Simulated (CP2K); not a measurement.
The system is NbW.

```
W Nb
1.0
     2.79024    0.00000    0.00000
    -0.91508    2.63592    0.00000
     0.00000    0.00000    4.59849
W Nb
1 1
Direct
  0.50000 0.50000 0.50000
  0.00000 0.00000 0.00000
```

The cell comes from a database or a generator and needn't be the stable form of this composition.

- Program: CP2K 2026.2
- Task: single point
- Functional: PBE
- Potentials or basis: POTENTIAL_UZH W GTH-PBE-q14, Nb GTH-PBE-q13; TZVP-MOLOPT-PBE-GTH basis
- Density cutoff: 6123 eV
- k mesh: 10 × 10 × 6
- Occupations: fermi-dirac, width 0.05 eV
- Spin: no spin polarisation

On this cell: pressure 0.6 GPa; largest force under 0.003 eV/Å; band gap on the k mesh none (metal or under the smearing width).

The same run follows on a disturbed copy (atoms moved at random, drawn with an rms of 0.05 Å):

```
CELL_PARAMETERS angstrom
2.79024 0.00000 0.00000
-0.91508 2.63592 0.00000
0.00000 0.00000 4.59849
ATOMIC_POSITIONS crystal
W 0.49160 0.50511 0.50362
Nb 0.99746 0.01451 0.00311
```

Q: What does the disturbed cell give?

A: The energy (extrapolated to zero smearing) moves by +1.3 meV/atom; pressure 0.7 GPa; largest force 0.193 eV/Å; band gap on the k mesh none (metal or under the smearing width).

Forces in eV/Å, atoms in the order of the input:
```
W    0.066  0.180 -0.027
Nb  -0.065 -0.180  0.027
```

Stress tensor (GPa, compression positive):
```
 0.58 -0.23  0.00
-0.23  0.39  0.00
 0.00  0.00  1.05
```

Caveats: the basis of atomic orbitals isn't converged, which shifts pressures, moduli and gaps.

Time and hardware: of two timed runs behind this (PBE single point; inputs of 2 atoms), the shorter took 2.5 min of wall time and the longer 3.3 min, on one thread of Intel Xeon Platinum 8488C (Sapphire Rapids). Launch command: `OMP_NUM_THREADS=1 cp2k.psmp -i nbw_scf.inp -o nbw_scf.out`. The hosts were shared with other jobs.
